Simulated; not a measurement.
**Convergence of ScAg**

```
CELL_PARAMETERS angstrom
3.41200 0.00000 0.00000
0.00000 3.41200 0.00000
0.00000 0.00000 3.41200
ATOMIC_POSITIONS crystal
Sc 0.50000 0.50000 0.50000
Ag 0.00000 0.00000 0.00000
```

Atoms are numbered in the order listed.

The cell is COD entry 1509537, as deposited and not checked against the literature; nothing was relaxed.

The calculation used an electronic-structure code, DFT, PBE, all-electron LAPW, scalar-relativistic.

Numerical set-up: a Γ-centred 12×12×12 k mesh, Fermi–Dirac smearing of 0.03 eV, basis error target 1 meV/atom, no spin polarisation. One setting is then changed at a time.

| LAPW cutoff (eV) | free energy less the base's (meV/atom) | P (GPa) |
| --- | --- | --- |
| 215 (base) | 0.0 | 1.87 |
| 90 | 73.0 | 2.66 |
| 180 | 0.5 | 1.87 |
| 320 | -0.1 | 1.87 |
| 400 | -0.1 | 1.87 |

Run times: 5 timed runs behind this (inputs of 2 atoms) took 9.9 to 35 s of wall time each (median 14 s), on one thread (processor not recorded). The program was a development build.
